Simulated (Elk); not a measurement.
# Which element?

Cell vectors (Å):

```
4.7048 0.0000 0.0000
0.0000 4.7048 0.0000
0.0000 0.0000 3.1338
```

```csv
atom,a,b,c
Zn,0.0000,0.0000,0.0000
Zn,0.5000,0.5000,0.5000
X,0.3024,0.3024,0.0000
X,0.1976,0.8024,0.5000
X,0.6976,0.6976,0.0000
X,0.8024,0.1976,0.5000
```

All numbers below come from TB-mBJ, all-electron APW+lo in Elk 11.2.3 with local patches, scalar-relativistic. k mesh 4×4×6, Fermi-Dirac smearing of 0.027 eV, RKmax 7.5, momentum cutoff 8 bohr⁻¹.

Directional Compton profiles J(p) of the electrons in bands (cores left out) of a crystal in the impulse approximation, Kohn-Sham momentum density, no correlation correction, a cell; Cartesian axes as in the cell vectors.

* Directions: x, y, z

```csv
momentum (bohr⁻¹),profile first (bohr)
0,17.11
0.25,16.78
0.5,15.82
0.75,14.18
1,12.14
1.25,10.09
1.5,8.298
1.75,6.794
2,5.581
2.25,4.572
2.5,3.74
2.75,3.07
3,2.505
3.25,2.049
3.5,1.669
3.75,1.356
4,1.099
```

Task: All X atoms are one element. Which one was computed?

Result: F; the crystal is ZnF2 (P4_2/mnm).

Known limits: this read-out of Elk was held against a second program or published values on a few crystals only; TB-mBJ has no energy functional, levels alone carry meaning; momentum cutoff trims the tails of tight shells.

Cost: the Elk run behind this (6 atoms in its input, one SCF iteration) needed 3.5 min on 2 threads of Arm Neoverse N1. Launch command: `OMP_NUM_THREADS=2 elk`. The host was shared with other jobs.
